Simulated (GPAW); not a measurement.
Crystal: Pd.

```
Pd
1.0
    -1.57228    1.57228    1.57228
     1.57228   -1.57228    1.57228
     1.57228    1.57228   -1.57228
Pd
1
Direct
  0.00000 0.00000 0.00000
```

This isn't the form of Pd at room conditions, which is fcc.

- Program: GPAW 26.7.0
- Task: relaxation of cell and atoms
- Functional: PBEsol
- Dispersion: D3(BJ)+ATM
- Potentials or basis: PAW data sets generated in the run's folder for this functional
- Cutoff: 600 eV
- Basis: pw
- k mesh: 12 × 12 × 12
- Occupations: fermi-dirac, width 0.05 eV
- Spin: no spin polarisation

At the start: pressure -14.3 GPa; volume 15.55 Å³/atom.

Task: Where does the relaxation end?

Result: Over 4 steps the energy falls by 59.5 meV/atom and the volume is 14.34 Å³/atom (-7.8 %); space group Im-3m (No. 229, to 0.05 Å).

Step by step:
| step | energy change (eV) | largest force (eV/Å) | pressure (GPa) | volume (Å³) |
| --- | --- | --- | --- | --- |
| 1 | 0.0000 | 0.0000 | -14.25 | 15.55 |
| 2 | -0.0547 | 0.0000 | -4.49 | 14.65 |
| 3 | -0.0594 | 0.0000 | 0.74 | 14.29 |
| 4 | -0.0595 | 0.0000 | -0.03 | 14.34 |

Final structure:
```xyz
1
Lattice="-1.5305 1.5305 1.5305 1.5305 -1.5305 1.5305 1.5305 1.5305 -1.5305" Properties=species:S:1:pos:R:3 pbc="T T T"
Pd    0.0000    0.0000    0.0000
```

Caveat: the real-space grid changes only in steps as the cell moves; pairwise dispersion overbinds metals, which lowers pressure and volume.

Time and hardware: the GPAW run behind this took 25 s of wall time on one thread of Intel Xeon 6975P-C (Granite Rapids). The host was shared with other jobs.
